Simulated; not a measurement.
**Stress against strain in CuI**

```yaml
crystal:
  lattice:
    - [3.73317, -3.71109, 0.00000]
    - [3.73317, 3.71109, 0.00000]
    - [0.00000, 0.00000, 4.30700]
  atoms:
    - { symbol: Cu, position: [0.42044, 0.57956, 0.75000] }
    - { symbol: Cu, position: [0.57956, 0.42044, 0.25000] }
    - { symbol: I, position: [0.77004, 0.22996, 0.75000] }
    - { symbol: I, position: [0.22996, 0.77004, 0.25000] }
```

Atoms are numbered in the order listed.

Conventional cell: a = 7.466 Å, b = 7.422 Å, c = 4.307 Å, α = 90.00°, β = 90.00°, γ = 90.00°. Cu (atom 1) has 2 Cu at 2.46 Å and 3 I at 2.58 to 2.59 Å as nearest neighbours. I (atom 3) is surrounded by 3 Cu at 2.58 to 2.59 Å.

The cell is the one relaxed in the Materials Project (mp-1007922), not relaxed further here; entries there can be hypothetical.

No spin–orbit coupling, which matters for the heavy atoms here.

Method: DFT, PBE, all-electron LAPW, scalar-relativistic.

Numerical set-up: a Γ-centred 5×5×6 k mesh, Fermi–Dirac smearing of 0.02 eV, basis error target 0.5 meV/atom, no spin polarisation.

The strain is applied along the Cartesian axes of the cell as listed (the other components stay zero). Fractional coordinates are held (clamped ions).

σ is the change of stress from the unstrained cell, whose pressure is 1.35 GPa (positive in compression); in σ tension is positive, so slopes are stress–strain coefficients at that pressure.

Only quantities that a quadratic follows smoothly over the whole series are listed; rougher ones are left out.

```csv
εzz,σzz (GPa),σxx (GPa)
-0.0300,-4.25,-0.30
-0.0200,-2.71,-0.20
0.0000,0.00,0.00
0.0100,1.18,0.10
0.0200,2.25,0.19
0.0300,3.23,0.28
```

(1) Fit the series and read off the stiffness at zero strain.

(2) One run, at εzz = -0.0100, is withheld. Predict its row.

Results:

(1) Least-squares fits y = p0 + p1 x + p2 x² to the rows give σzz (GPa): p1 = 124, p2 = -560; σxx (GPa): p1 = 9.7, p2 = -13. So C33 = 124 GPa and C13 = 10 GPa, for these axes.

(2) The fits give -1.30, -0.10; the run gave -1.29, -0.10.

Run times: 7 timed runs behind this (inputs of 4 atoms) took 83 s to 2.3 min of wall time each (median 99 s), on one thread of Intel Xeon Platinum 8375C (Ice Lake) or Intel Xeon Platinum 8488C (Sapphire Rapids), where recorded. Some hosts were shared, so the times are rough. The program was a development build.
